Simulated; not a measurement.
# How far is PAW off for SrHfO3?

```yaml
crystal:
  lattice:
    - [4.06900, 0.00000, 0.00000]
    - [0.00000, 4.06900, 0.00000]
    - [0.00000, 0.00000, 4.06900]
  atoms:
    - { symbol: Sr, position: [0.00000, 0.00000, 0.00000] }
    - { symbol: Hf, position: [0.50000, 0.50000, 0.50000] }
    - { symbol: O, position: [0.50000, 0.50000, 0.00000] }
    - { symbol: O, position: [0.00000, 0.50000, 0.50000] }
    - { symbol: O, position: [0.50000, 0.00000, 0.50000] }
```

Atom numbers follow the list: Sr1, Hf2, O3, O4, O5.

The cell comes from COD entry 1010425, which wasn't checked; take it as a given geometry. It is an old determination, and later ones may differ.

Spin–orbit coupling is left out, though it moves levels of the heavy atoms by tenths of an eV or more.

Levels of theory: DFT, PBE, PAW with the program's default frozen-core files, scalar-relativistic; DFT, PBE, all-electron PAW with datasets made for the crystal, scalar-relativistic; DFT, PBE, all-electron LAPW, scalar-relativistic.

For PAW: a Γ-centred 6×6×6 k mesh, Fermi–Dirac smearing of 0.02 eV, cutoff 420 eV, no spin polarisation. The crystal-made all-electron datasets (AE datasets) take a cutoff of 480 eV at this cell. LAPW targets a basis error of 1 meV/atom. The runs share mesh, smearing and spin set-up. Plane-wave (PAW) pressures include the program's estimate of the Pulay term.

Stress and pressure are positive in compression.

No spin–orbit coupling: at heavy atoms the gradients can be off by tens of per cent for that reason.

Levels count from the top of the valence band.

```
                            quantity     PAW  AE datasets    LAPW
                      pressure (GPa)   10.73        10.78   10.78
                       band gap (eV)   3.885        3.881   3.881
      highest filled level at X (eV)  -0.325       -0.321  -0.321
        lowest empty level at X (eV)   4.493        4.490   4.490
      highest filled level at Γ (eV)  -0.126       -0.121  -0.121
        lowest empty level at Γ (eV)   3.885        3.881   3.881
      highest filled level at R (eV)   0.000        0.000   0.000
        lowest empty level at R (eV)   6.365        6.366   6.366
field gradient Vzz at O3 (10²¹ V/m²)   -2.02        -2.07       –
```

PAW's pressure differs from the LAPW value by -0.05 GPa.

Timing: 3 timed runs behind this (inputs of 5 atoms) took 16 to 35 s of wall time each, on 2 threads (processor not recorded). The program was a development build.
